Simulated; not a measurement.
## What DFT gives for CuHgSBr

```yaml
crystal:
  lattice:
    - [9.99297, 0.00000, 0.00000]
    - [0.00000, 9.16910, 0.00000]
    - [0.00000, 0.00000, 4.13139]
  atoms:
    - { symbol: Hg, position: [0.25000, 0.22347, 0.50000] }
    - { symbol: Hg, position: [0.75000, 0.77653, 0.50000] }
    - { symbol: Br, position: [0.25000, 0.97790, 0.00000] }
    - { symbol: Br, position: [0.75000, 0.02210, 0.00000] }
    - { symbol: Hg, position: [0.50000, 0.50000, 0.50000] }
    - { symbol: Hg, position: [0.00000, 0.50000, 0.50000] }
    - { symbol: S, position: [0.48520, 0.24280, 0.50000] }
    - { symbol: S, position: [0.51480, 0.75720, 0.50000] }
    - { symbol: S, position: [0.98520, 0.75720, 0.50000] }
    - { symbol: S, position: [0.01480, 0.24280, 0.50000] }
    - { symbol: Br, position: [0.25000, 0.53710, 0.00000] }
    - { symbol: Br, position: [0.75000, 0.46290, 0.00000] }
    - { symbol: Cu, position: [0.57580, 0.20640, 0.00000] }
    - { symbol: Cu, position: [0.42420, 0.79360, 0.00000] }
    - { symbol: Cu, position: [0.07580, 0.79360, 0.00000] }
    - { symbol: Cu, position: [0.92420, 0.20640, 0.00000] }
```

Single point with PBE, no spin polarisation. Cutoff 420 eV, PAW datasets, 3×3×6 Γ-centred k mesh, fermi-dirac filling (width 0.1 eV).

Q: What is the formation energy?

A: -0.27 eV an atom against the elements' usual phases (free molecules for gases, crystals otherwise, with no correction for O₂ or N₂), so it is bound against them; other compounds may still compete. Relaxing would lower it.

Q: Where is the largest force?

A: The largest is on S10 (and as large on other atoms): 0.87 eV/Å, components (-0.76, -0.42, 0.00). It makes 65° with the line to a nearest neighbour, Cu16 at 2.28 Å.

Q: Is the cell too large or too small?

A: The pressure is 2.8 GPa (compression positive), so with the atoms held at these fractions the cell would first expand; the forces are large, so a full relaxation may end otherwise. The principal stresses 0.7, 3.7, 3.9 GPa differ, so its shape would change too.

Q: What is the character of the valence top and the conduction bottom?

A: Within 0.7 eV of the edges, the states project mainly on Cu d (64 %), Br p (16 %) and S p (14 %) below the gap and on Hg s (26 %), S p (24 %) and Cu s (15 %) above it.

Q: Metal or insulator? Give the gap.

A: The gap on the k mesh is 0.84 eV; the mesh may miss the band edges, so the true gap of this level can be smaller.

Q: Describe some of the short contacts.

A: S–Cu at 2.28 Å: least valence density 0.52 e/Å³ and ELF 0.22 there. Hg–S at 2.36 Å: least valence density 0.69 e/Å³ and ELF 0.51 there. Br–Cu at 2.43 Å: least valence density 0.42 e/Å³ and ELF 0.21 there. These are pseudo-fields; inside the PAW spheres they differ from the all-electron ones.

Origin: a database entry at a rescaled volume. Caveats: an odd or shifted mesh can miss the band edges, so this level's true gap may be smaller; no spin-orbit coupling, which can shift this gap by tenths of an eV.

Run time: the run behind this (16 atoms in its input) took 55 s on one thread (processor not recorded). The program was a development build.
